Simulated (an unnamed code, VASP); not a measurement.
**TaN, level by level in two programs**

```xyz
2
Lattice="0.0000 2.1662 2.1662 2.1662 0.0000 2.1662 2.1662 2.1662 0.0000" Properties=species:S:1:pos:R:3 pbc="T T T"
Ta    2.1662    2.1662    2.1662
N     0.0000    0.0000    0.0000
```

Change from the starting cell: volume scaled by 0.94.

Single points on this cell with VASP 6.6.1 and the unnamed code. Each row is one pair of runs. Alike in all rows: spin: off; k mesh: 10 × 10 × 10; smearing: fermi-dirac, width 0.05 eV; VASP's potentials, cutoff: VASP PAW PBE potentials, release 64 (Ta_pv, N), 520 eV.

```tsv
level	unnamed code's potentials, cutoff	gap on the k mesh at the Fermi level (eV), VASP	gap on the k mesh at the Fermi level (eV), the unnamed code	pressure (GPa), VASP	pressure (GPa), the unnamed code
PBE	unnamed-code PAW, 420 eV	none	none	22.7	21.7
PBE	unnamed-code PAW earlier set, 900 eV	none	none	22.7	21.8
PBE	JTH PAW, 1320 eV	none	none	22.7	21.6
PBE	SPMS NC, 1034 eV	none	none	22.7	21.3
PBE	PseudoDojo standard (PBE files), 1143 eV	none	none	22.7	21.2
PBE	PseudoDojo stringent (PBE files), 1796 eV	none	none	22.7	21.0
PBE	unnamed-code NC, 1240 eV	none	none	22.7	21.8
PBEsol	unnamed-code PAW, 420 eV	none	none	12.4	11.3
```

Pressure (GPa): the two programs differ by at most 1.75.

A gap of «none» marks a metal or a gap that the smearing closes.

Caveats: the PAW data sets were made with another functional, which shifts forces and pressure a little (VASP); the pressure holds a Pulay correction of +0.5 GPa for the finite cutoff (unnamed code); the PAW data sets come from PBE, with cores solved anew for the run's functional, which leaves a small shift of forces and pressure (unnamed code).

Wall times: PBEsol single point in the unnamed code, 2.2 s on one thread; PBE single point in the unnamed code (7 runs), 1.3 to 4.7 s each on 1 to 2 threads. They ran on various Arm Neoverse and Intel Xeon processors. Each time covers all that its run computed. The hosts were shared with other jobs. The unnamed code was a development build.
